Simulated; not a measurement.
# InO: frozen normal mode

Theory: DFT PBE+D3(BJ), scalar-relativistic, plane waves, PAW. Settings: plane waves to 420 eV, k-mesh 12×12×2 (Γ-centred), Gaussian smearing 0.05 eV. No spin polarisation. Energies are free energies at this smearing, counted from the undisturbed cell; pressure is positive in compression.

Zero of the scan (relaxed at this level; it needn't be the usual structure):

```
In O
1.0
     3.42978    0.00000    0.00000
    -1.71489    2.97028    0.00000
     0.00000    0.00000   15.85202
In O
2 2
Direct
  0.66667 0.33333 0.58953
  0.66667 0.33333 0.41047
  0.00000 0.00000 0.63988
  0.00000 0.00000 0.36012
```

A zone-centre mode of this cell is frozen in: each atom moves by x times its row below, so x is the largest displacement.
```
atom ux uy uz
 In1  0.000  0.000  -0.139
 In2  0.000  0.000  -0.139
  O3  0.000  0.000   1.000
  O4  0.000  0.000   1.000
```

Over the sampled range (-0.1200 to 0.1050), is the undisturbed cell the lowest point?

Yes, every other sampled point lies higher. The harmonic wavenumber of this mode is 369 cm⁻¹ (no LO–TO term).

Does the gap on the k-mesh survive along the scan?

It is 0.44 eV in the undisturbed cell and stays between 0.44 and 0.46 eV.

The scan:

| x (Å) | ΔE (meV/cell) |
| --- | --- |
| -0.1200 | 130.3 |
| -0.0600 | 32.7 |
| 0.0000 | 0.0 |
| 0.0150 | 2.0 |
| 0.0300 | 8.2 |
| 0.0450 | 18.4 |
| 0.0750 | 51.1 |
| 0.0900 | 73.5 |
| 0.1050 | 99.9 |

Time and hardware: 9 of the runs behind this (PBE+D3(BJ) single point; inputs of 4 atoms) took 2 to 5.2 s of wall time each (median 2.1 s), on 1 to 2 threads of AMD EPYC 9R45 (Zen 5). Launch command of the longest: `dft run input.yaml --threads 1 --pin off --max-ram 2560MiB --backend cpu --events-out ev --progress --plain --runs-dir out`. The hosts were shared, so the times are rough. The program was a development build.
